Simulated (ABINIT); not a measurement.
# CuO (Tenorite) (C2/c) in ABINIT: single point with PBE

Aim: the single point of CuO (Tenorite) with PBE.

All numbers are computed with ABINIT 10.8.3 (patched build); they aren't measurements. Logs are shortened: lines on timing, memory, paths and dates and some standing lists are left out, and cuts for length are marked. The log counts tension as positive stress, the text compression.

### Step 1. The crystal as given

Symmetry: C2/c, No. 15, monoclinic system. Conventional cell: a = 4.684 Å, b = 3.423 Å, c = 5.129 Å, α = 90.00°, β = 99.54°, γ = 90.00°. Cu (site symmetry -1) is surrounded by 4 O at 1.95 to 1.96 Å. Around O (site symmetry 2) lie 4 Cu at 1.95 to 1.96 Å.

### Step 2. Single point, PBE

run.abi

```
pp_dirpath "./"
pseudos "Cu.upf, O.upf"

acell 3*1.0
rprim
     4.4254551250    -3.2338883171     0.0000000000
     4.4254551250     3.2338883171     0.0000000000
    -1.6063190351     0.0000000000     9.5579879301
ntypat 2
znucl 29 8
natom 4
typat 1 1 2 2
xcart
     0.7459112866    -0.8556500000     2.5289346974
     1.1709250000     0.8556500000     0.0000000000
     1.7043294299     0.2792841600     3.7934020460
     2.1293431433    -0.2792841600     1.2644673487 Angstrom
chkprim 0
chksymtnons 0
tolsym 1.0e-6

ecut 46.0

kptopt 1
ngkpt 8 8 4
nshiftk 1
shiftk 0.0 0.0 0.0

ixc 11

nband 30
occopt 3
tsmear 0.05 eV

nstep 100
tolvrs 1.0e-10

iomode 3
prtwf 0
prteig 0
prtebands 0
prtden 1
prtvha 1
prtvclmb 1
prtpot 1
prtelf 1
```

Potentials or basis: PseudoDojo NC SR PBE v0.4.1 standard.

Launch:

```sh
> mpirun --bind-to none -np 4 abinit run.abi > log 2>&1
```

run.abo:

```text
.Version 10.8.3 of ABINIT
 Symmetries : space group C2/c (# 15); Bravais mC (1-face-center monocl.)
================================================================================
 Values of the parameters that define the memory need of the present run
     intxc =       0    ionmov =       0      iscf =       7    lmnmax =       6
     lnmax =       6     mgfft =      60  mpssoang =       3    mqgrid =    3001
     natom =       4  nloc_mem =       1    nspden =       1   nspinor =       1
    nsppol =       1      nsym =       4    n1xccc =    2501    ntypat =       2
    occopt =       3   xclevel =       2
       mpw =        4097          nfft =       77760          nkpt =          78
================================================================================
================================================================================

--------------------------------------------------------------------------------
------------- Echo of variables that govern the present computation ------------
--------------------------------------------------------------------------------
 -outvars: echo values of preprocessed input variables --------
            acell      1.0000000000E+00  1.0000000000E+00  1.0000000000E+00 Bohr
              amu      6.35460000E+01  1.59994000E+01
          chkprim           0
      chksymtnons           0
             ecut      4.60000000E+01 Hartree
                       outvar_i_n : Printing only first  50 k-points.
              ixc          11
                       outvar_i_n : Printing only first  50 k-points.
         kptrlatt        8    0    0      0    8    0      0    0    4
          kptrlen      3.87681094E+01
            natom           4
            nband          30
            ngfft          36      36      60
             nkpt          78
            nstep         100
             nsym           4
           ntypat           2
                       prtocc : prtvol=0, do not print more k-points.
           occopt           3
        prtebands           0
           prteig           0
           prtelf           1
           prtpot           1
         prtvclmb           1
           prtvha           1
            prtwf           0
            rprim      4.4254551250E+00 -3.2338883171E+00  0.0000000000E+00
                       4.4254551250E+00  3.2338883171E+00  0.0000000000E+00
                      -1.6063190351E+00  0.0000000000E+00  9.5579879301E+00
          spgroup          15
           tolsym      1.00000000E-06
           tolvrs      1.00000000E-10
           tsmear      1.83746611E-03 Hartree
            typat      1  1  2  2
                       outvars : Printing only first  50 k-points.
           xangst      7.4591128674E-01 -8.5564999943E-01  2.5289346965E+00
                       1.1709249999E+00  8.5564999943E-01  8.8411532828E-10
                       1.7043294294E+00  2.7928416000E-01  3.7934020443E+00
                       2.1293431425E+00 -2.7928416000E-01  1.2644673487E+00
            xcart      1.4095680462E+00 -1.6169441585E+00  4.7789939667E+00
                       2.2127275637E+00  1.6169441585E+00  1.6707358342E-09
                       3.2207158499E+00  5.2777057370E-01  7.1684909492E+00
                       4.0238753674E+00 -5.2777057370E-01  2.3894969842E+00
             xred      5.0000000017E-01  1.6877624166E-10  5.0000000017E-01
                       1.6877619689E-10  5.0000000017E-01  1.7479995229E-10
                       4.1840000011E-01  5.8160000022E-01  7.5000000017E-01
                       5.8160000022E-01  4.1840000011E-01  2.5000000017E-01
            znucl       29.00000    8.00000

================================================================================

 chkinp: Checking input parameters for consistency.

================================================================================
== DATASET  1 ==================================================================

--- !DatasetInfo
iteration_state: {dtset: 1, }
dimensions: {natom: 4, nkpt: 78, mband: 30, nsppol: 1, nspinor: 1, nspden: 1, mpw: 4097, }
cutoff_energies: {ecut:  46.0, pawecutdg:  -1.0, }
electrons: {nelect:   5.00000000E+01, charge:   0.00000000E+00, occopt:   3.00000000E+00, tsmear:   1.83746611E-03, }
meta: {optdriver: 0, ionmov: 0, optcell: 0, iscf: 7, paral_kgb: 0, }
...

 Exchange-correlation functional for the present dataset will be:
  GGA: Perdew-Burke-Ernzerhof functional - ixc=11
  J.P.Perdew, K.Burke, M.Ernzerhof, PRL 77, 3865 (1996)

 Real(R)+Recip(G) space primitive vectors, cartesian coordinates (Bohr,Bohr^-1):
 R(1)=  4.4254551 -3.2338883  0.0000000  G(1)=  0.1129827 -0.1546126  0.0189879
 R(2)=  4.4254551  3.2338883  0.0000000  G(2)=  0.1129827  0.1546126  0.0189879
 R(3)= -1.6063190  0.0000000  9.5579879  G(3)=  0.0000000  0.0000000  0.1046245
 Unit cell volume ucvol=  2.7357691E+02 bohr^3
 Angles (23,13,12)=  9.76901193E+01  9.76901193E+01  7.23147146E+01 degrees

 getcut: wavevector=  0.0000  0.0000  0.0000  ngfft=  36  36  60
         ecut(hartree)=     46.000   => boxcut(ratio)=   2.02805

--- Pseudopotential description ------------------------------------------------
- pspini: atom type   1  psp file is ./Cu.upf
12 -101130 2 -1 1492                          pspcod,pspxc,lmax,lloc,mmax
     nproj     2     2     2

- pspini: atom type   2  psp file is ./O.upf
12 -101130 2 -1 936                           pspcod,pspxc,lmax,lloc,mmax
     nproj     2     2     1

   2.78561417E+03                                ecore*ucvol(ha*bohr**3)
--------------------------------------------------------------------------------

================================================================================

--- !BeginCycle
iteration_state: {dtset: 1, }
solver: {iscf: 7, nstep: 100, nline: 4, wfoptalg: 0, }
tolerances: {tolvrs: 1.00E-10, }
...

     iter   Etot(hartree)      deltaE(h)  residm     vres2
 ETOT  1  -409.20861982268    -4.092E+02 3.458E-01 7.369E+03
 ETOT  2  -407.14471335235     2.064E+00 1.782E-01 2.327E+04
 ETOT  3  -411.87523537109    -4.731E+00 1.134E-01 1.315E+03
 ETOT  4  -412.09115504700    -2.159E-01 3.274E-02 5.187E+02
 ETOT  5  -412.18583096881    -9.468E-02 3.500E-03 1.122E+02
 ETOT  6  -412.21311351630    -2.728E-02 1.427E-03 2.385E+00
 ETOT  7  -412.21362870729    -5.152E-04 8.155E-04 2.544E-01
 ETOT  8  -412.21370002098    -7.131E-05 8.618E-04 7.841E-03
 ETOT  9  -412.21370194060    -1.920E-06 1.028E-03 5.205E-04
 ETOT 10  -412.21370208694    -1.463E-07 8.304E-04 1.155E-05
 ETOT 11  -412.21370209008    -3.137E-09 7.401E-04 2.740E-07
 ETOT 12  -412.21370209015    -7.390E-11 4.835E-04 5.096E-09
 ETOT 13  -412.21370209015    -1.535E-12 3.666E-04 2.918E-11

 At SCF step   13       vres2   =  2.92E-11 < tolvrs=  1.00E-10 =>converged.

 Compute ELF
--------------------------------------------------------------------------------

 Compute kinetic energy density

 Compute gradient of the electron density
 Electron Localization Function (ELF) [min:0;max:1]
)     Maximum=    8.5909E-01  at reduced coord.    0.4444    0.4167    0.6833
)     Minimum=    1.0028E-03  at reduced coord.    0.5833    0.4167    0.2500
   Integrated=    7.4328E+01

--------------------------------------------------------------------------------
 End of ELF section

 Cartesian components of stress tensor (hartree/bohr^3)
  sigma(1 1)= -1.76234630E-04  sigma(3 2)=  0.00000000E+00
  sigma(2 2)= -2.34006660E-04  sigma(3 1)=  3.38496700E-05
  sigma(3 3)= -1.54477313E-04  sigma(2 1)=  0.00000000E+00

--- !ResultsGS
iteration_state: {dtset: 1, }
comment   : Summary of ground state results
lattice_vectors:
- [  4.4254551,  -3.2338883,   0.0000000, ]
- [  4.4254551,   3.2338883,   0.0000000, ]
- [ -1.6063190,   0.0000000,   9.5579879, ]
lattice_lengths: [   5.48112,    5.48112,    9.69203, ]
lattice_angles: [ 97.690,  97.690,  72.315, ] # degrees, (23, 13, 12)
lattice_volume:   2.7357691E+02
convergence: {deltae: -1.535E-12, res2:  2.918E-11, residm:  3.666E-04, diffor: null, }
etotal    :  -4.12213702E+02
entropy   :   0.00000000E+00
fermie    :   2.60183027E-01
cartesian_stress_tensor: # hartree/bohr^3
- [ -1.76234630E-04,   0.00000000E+00,   3.38496700E-05, ]
- [  0.00000000E+00,  -2.34006660E-04,   0.00000000E+00, ]
- [  3.38496700E-05,   0.00000000E+00,  -1.54477313E-04, ]
pressure_GPa:   5.5382E+00
xred      :
- [  5.0000E-01,   1.6878E-10,   5.0000E-01, Cu]
- [  1.6878E-10,   5.0000E-01,   1.7480E-10, Cu]
- [  4.1840E-01,   5.8160E-01,   7.5000E-01,  O]
- [  5.8160E-01,   4.1840E-01,   2.5000E-01,  O]
cartesian_forces: # hartree/bohr
- [ -0.00000000E+00,  -0.00000000E+00,  -0.00000000E+00, ]
- [ -0.00000000E+00,  -0.00000000E+00,  -0.00000000E+00, ]
- [ -4.07131299E-20,  -5.59389907E-03,  -1.02992140E-20, ]
- [  4.07131299E-20,   5.59389907E-03,   1.02992140E-20, ]
force_length_stats: {min:   0.00000000E+00, max:   5.59389907E-03, mean:   2.79694953E-03, }
...

 Integrated electronic density in atomic spheres:
 ------------------------------------------------
 Atom  Sphere_radius  Integrated_density
    1        2.00000         17.29870380
    2        2.00000         17.29870380
    3        2.00000          6.20339868
    4        2.00000          6.20339868
================================================================================

 ----iterations are completed or convergence reached----

 Mean square residual over all n,k,spin=   17.000E-08; max=  36.655E-05
 reduced coordinates (array xred) for    4 atoms
       0.500000000169      0.000000000169      0.500000000175
       0.000000000169      0.500000000169      0.000000000175
       0.418400000114      0.581600000223      0.750000000175
       0.581600000223      0.418400000114      0.250000000175
 rms dE/dt=  1.0444E-02; max dE/dt=  1.8090E-02; dE/dt below (all hartree)
    1       0.000000000000      0.000000000000      0.000000000000
    2       0.000000000000      0.000000000000      0.000000000000
    3      -0.018090044849      0.018090044849      0.000000000000
    4       0.018090044849     -0.018090044849      0.000000000000

 cartesian coordinates (angstrom) at end:
    1      0.74591128674051    -0.85564999942690     2.52893469651588
    2      1.17092499985949     0.85564999942690     0.00000000088412
    3      1.70432942939860     0.27928416000000     3.79340204433177
    4      2.12934314251757    -0.27928416000000     1.26446734870000

 cartesian forces (hartree/bohr) at end:
    1     -0.00000000000000    -0.00000000000000    -0.00000000000000
    2     -0.00000000000000    -0.00000000000000    -0.00000000000000
    3     -0.00000000000000    -0.00559389906989    -0.00000000000000
    4      0.00000000000000     0.00559389906989     0.00000000000000
 frms,max,avg= 2.2836997E-03 5.5938991E-03   0.000E+00  0.000E+00  0.000E+00 h/b

 cartesian forces (eV/Angstrom) at end:
    1     -0.00000000000000    -0.00000000000000    -0.00000000000000
    2     -0.00000000000000    -0.00000000000000    -0.00000000000000
    3     -0.00000000000000    -0.28764985562291    -0.00000000000000
    4      0.00000000000000     0.28764985562291     0.00000000000000
 frms,max,avg= 1.1743256E-01 2.8764986E-01   0.000E+00  0.000E+00  0.000E+00 e/A
 length scales=  1.000000000000  1.000000000000  1.000000000000 bohr
              =  0.529177210544  0.529177210544  0.529177210544 angstroms
 Fermi (or HOMO) energy (hartree) =   0.26018   Average Vxc (hartree)=  -0.45260
 Eigenvalues (hartree) for nkpt=  78  k points:
 kpt#   1, nband= 30, wtk=  0.00391, kpt=  0.0000  0.0000  0.0000 (reduced coord)
  -3.87632   -3.87630   -2.31738   -2.31736   -2.31594   -2.31564   -2.30059   -2.30057
  -0.47401   -0.42485   -0.04261    0.05346    0.06855    0.13958    0.14319    0.14334
   0.14917    0.15268    0.15893    0.16619    0.17457    0.18101    0.18339    0.20128
   0.26741    0.29402    0.32179    0.47984    0.55719    0.74947
      occupation numbers for kpt#   1
   2.00000    2.00000    2.00000    2.00000    2.00000    2.00000    2.00000    2.00000
   2.00000    2.00000    2.00000    2.00000    2.00000    2.00000    2.00000    2.00000
   2.00000    2.00000    2.00000    2.00000    2.00000    2.00000    2.00000    2.00000
   0.03842    0.00000    0.00000    0.00000    0.00000    0.00000
 prteigrs : prtvol=0 or 1, do not print more k-points.

--- !EnergyTerms
iteration_state     : {dtset: 1, }
comment             : Components of total free energy in Hartree
kinetic             :  1.96420205499788E+02
hartree             :  1.35480615298317E+02
xc                  : -5.49402538092458E+01
Ewald energy        : -2.48584466500727E+02
psp_core            :  1.01821978328697E+01
local_psp           : -3.78693008458843E+02
non_local_psp       : -7.20783287411435E+01
internal            : -4.12213038878984E+02
'-kT*entropy'       : -6.63211170334785E-04
total_energy        : -4.12213702090155E+02
total_energy_eV     : -1.12169062634609E+04
band_energy         : -4.08791665912759E+01
...

 Cartesian components of stress tensor (hartree/bohr^3)
  sigma(1 1)= -1.76234630E-04  sigma(3 2)=  0.00000000E+00
  sigma(2 2)= -2.34006660E-04  sigma(3 1)=  3.38496700E-05
  sigma(3 3)= -1.54477313E-04  sigma(2 1)=  0.00000000E+00

-Cartesian components of stress tensor (GPa)         [Pressure=  5.5382E+00 GPa]
- sigma(1 1)= -5.18500182E+00  sigma(3 2)=  0.00000000E+00
- sigma(2 2)= -6.88471364E+00  sigma(3 1)=  9.95891675E-01
- sigma(3 3)= -4.54487947E+00  sigma(2 1)=  0.00000000E+00

== END DATASET(S) ==============================================================
================================================================================

 -outvars: echo values of variables after computation  --------
            acell      1.0000000000E+00  1.0000000000E+00  1.0000000000E+00 Bohr
           etotal     -4.1221370209E+02
            fcart     -0.0000000000E+00 -0.0000000000E+00 -0.0000000000E+00
                      -0.0000000000E+00 -0.0000000000E+00 -0.0000000000E+00
                      -4.0713129942E-20 -5.5938990699E-03 -1.0299214048E-20
                       4.0713129942E-20  5.5938990699E-03  1.0299214048E-20
            rprim      4.4254551250E+00 -3.2338883171E+00  0.0000000000E+00
                       4.4254551250E+00  3.2338883171E+00  0.0000000000E+00
                      -1.6063190351E+00  0.0000000000E+00  9.5579879301E+00
           strten     -1.7623462989E-04 -2.3400666018E-04 -1.5447731337E-04
                       0.0000000000E+00  3.3849670004E-05  0.0000000000E+00
           xangst      7.4591128674E-01 -8.5564999943E-01  2.5289346965E+00
                       1.1709249999E+00  8.5564999943E-01  8.8411532828E-10
                       1.7043294294E+00  2.7928416000E-01  3.7934020443E+00
                       2.1293431425E+00 -2.7928416000E-01  1.2644673487E+00
             xred      5.0000000017E-01  1.6877624166E-10  5.0000000017E-01
                       1.6877619689E-10  5.0000000017E-01  1.7479995229E-10
                       4.1840000011E-01  5.8160000022E-01  7.5000000017E-01
                       5.8160000022E-01  4.1840000011E-01  2.5000000017E-01
 Calculation completed.
```

It took 1.8 min on 4 MPI ranks of Arm Neoverse V1, shared host; peak memory 0.44 GiB.

Results:

```yaml
Free_energy: -11216.9063 eV
Pressure: 5.5 GPa
Largest_force: 0.288 eV/Å
Band_gap_on_the_k_mesh: none (metal or under the smearing width)
Valence_electrons_inside_the_program's_atomic_spheres: Cu 17.30; O 6.20
```

Forces on the atoms (eV/Å):
```
Cu   0.000  0.000  0.000
Cu   0.000  0.000  0.000
O    0.000 -0.288  0.000
O    0.000  0.288  0.000
```

Stress tensor (GPa, compression positive):
```
 5.18  0.00 -1.00
 0.00  6.88  0.00
-1.00  0.00  4.54
```

Caveat: the run has no spin polarisation; semilocal functionals often make such compounds metallic where correlation or magnetic order opens a gap, which also shifts bond lengths.
